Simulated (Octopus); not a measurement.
SiO2 in Octopus: the effect of functional

SiO2:

```
CELL_PARAMETERS angstrom
3.97557 2.29530 2.61654
-3.97557 2.29530 2.61654
0.00000 -4.59060 2.61654
ATOMIC_POSITIONS crystal
Si 0.28433 0.50000 0.71567
Si 0.50000 0.71567 0.28433
Si 0.71567 0.28433 0.50000
O 0.33352 0.66648 0.00000
O 0.66648 0.00000 0.33352
O 0.00000 0.33352 0.66648
O 0.69051 0.50000 0.30949
O 0.50000 0.30949 0.69051
O 0.30949 0.69051 0.50000
```

The cell comes from a database or a generator and needn't be the stable form of this composition.

Alike in all runs:

```yaml
Program: Octopus 16.4
Task: single point
Potentials_or_basis: pseudodojo_pbe (PseudoDojo 0.5, PBE)
Grid_spacing: 0.143 Å
k_mesh: 2 × 2 × 2
Occupations: fermi-dirac, width 0.05 eV
Spin: no spin polarisation
```

| functional | gap on the mesh (eV) | largest force (eV/Å) |
| --- | --- | --- |
| LDA | 5.47 | 0.24 |
| PBEsol | 5.74 | 0.28 |
| RPBE | 5.88 | 0.36 |
| revPBE | 5.97 | 0.35 |
| BLYP | ? | ? |
| AM05 | 5.88 | 0.26 |

Q: What does the run with functional BLYP give?

A: gap on the mesh 5.77 eV; largest force 0.42 eV/Å.

Caveats: all runs use coarse meshes; the potentials were made for another functional, which shifts forces and pressure.

Runs at the PBE level aren't shown here.

Wall times with 9 atoms in the input: LDA single point, 3.4 min; revPBE single point, 3.5 min; PBEsol single point, 3.5 min; BLYP single point, 3.5 min; RPBE single point, 3.7 min; AM05 single point, 3.7 min. They ran on one thread of Arm Neoverse V1. Launch command: `OMP_NUM_THREADS=1 octopus > out.log`. This isn't a like-for-like benchmark. The hosts were shared, so the times are rough.
